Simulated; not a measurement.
## Notes on Zr₃Fe

```
Fe Zr
1.0
     3.31873    0.00000    0.00000
     1.65937   -5.47926    0.00000
     0.00000    0.00000   -8.81898
Fe Zr
2 6
Cartesian
  3.3187 -2.6191 -6.6142
  1.6594 -2.8602 -2.2047
  1.6594 -0.7594 -6.6142
  3.3187 -4.7198 -2.2047
  1.6594 -3.9747 -8.3066
  3.3187 -1.5046 -3.8971
  3.3187 -1.5046 -0.5124
  1.6594 -3.9747 -4.9219
```

The numbers come from plane-wave PAW DFT: PBE, no spin polarisation, 420 eV, 10×10×4 Γ-centred k points, fermi-dirac occupations (width 0.1 eV). Nothing was relaxed.

Charges: Bader charges in e: Zr +0.54 to +0.60, Fe -1.74. In the mean Zr gives up most and Fe takes most.
Forces: The largest is on Fe1 (and as large on other atoms): 1.35 eV/Å, components (0.00, -1.35, 0.00). It makes 138° with the line to a nearest neighbour, Zr3 at 2.49 Å, pointing away from it.
Electronic structure: It is a metal, with about 11 states/eV a cell as the mean within 0.25 eV of the Fermi level, mostly Zr d (65 %) and Fe d (25 %).
Formation energy: -0.07 eV an atom against the elements' usual phases (free molecules for gases, crystals otherwise, with no correction for O₂ or N₂), so it is bound against them; other compounds may still compete. Relaxing would lower it.
Contacts: Fe–Zr at 2.49 Å: least valence density 0.41 e/Å³ and ELF 0.24 there. Zr–Zr at 3.15 Å: least valence density 0.17 e/Å³ and ELF 0.18 there. These are pseudo-fields; inside the PAW spheres they differ from the all-electron ones.

Origin: a database entry at a rescaled volume. Caveats: no spin polarisation, so a magnetic state may lie lower.

Cost: the run behind this (8 atoms in its input) took 2.2 min of wall time on one thread (processor not recorded). The program was a development build.
